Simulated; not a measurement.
# What a change of settings does to a run on ScAs

The cell is COD entry 9008711, as deposited and not checked against the literature; nothing was relaxed. It differs from other determinations. The listed cell was then made from it by scaling, straining or moving an atom.

First run: DFT, PBE, all-electron LAPW, scalar-relativistic.

Command: `dft run input.yaml --threads 1 --pin off --max-ram 2048MiB --backend cpu --events-out ev --progress --plain --runs-dir out` The run took 13 s on 1 thread of Intel(R) Xeon(R) 6975P-C (Granite Rapids), with other jobs on the host, peak memory 0.48 GiB.

```yaml
crystal:
  lattice:
    - [0.0, 2.825805, 2.7435]
    - [2.825805, 0.0, 2.7435]
    - [2.825805, 2.825805, 0.0]
  atoms:
    - { symbol: Sc, position: [0.0, 0.0, 0.0] }
    - { symbol: As, position: [0.5, 0.5, 0.5] }
kpoints:
  mp_grid: { grid: [10, 10, 10] }
scf:
  occupations: { method: fermi_dirac, width: 0.03 }
hamiltonian:
  xc: pbe
  pseudopotentials: { kind: all_electron, lapw: { basis_error: 0.0005 } }
output:
  forces: true
  stress: true
  eigenvalues: true
```

Result: converged; pressure -4.45 GPa; no gap on the k mesh; 10 SCF iterations.

The input is then changed:

```diff
@@ -8,7 +8,8 @@
     - { symbol: As, position: [0.5, 0.5, 0.5] }
 kpoints:
-  mp_grid: { grid: [10, 10, 10] }
+  mp_grid: { grid: [12, 12, 12] }
 scf:
   occupations: { method: fermi_dirac, width: 0.03 }
+  algorithm: density_mixing
 hamiltonian:
   xc: pbe
```

Task: What does the second run give?

Result: It converged; energy at zero smearing -0.6 meV/atom from the first run; pressure -4.47 GPa; no gap on the k mesh; 10 SCF iterations.
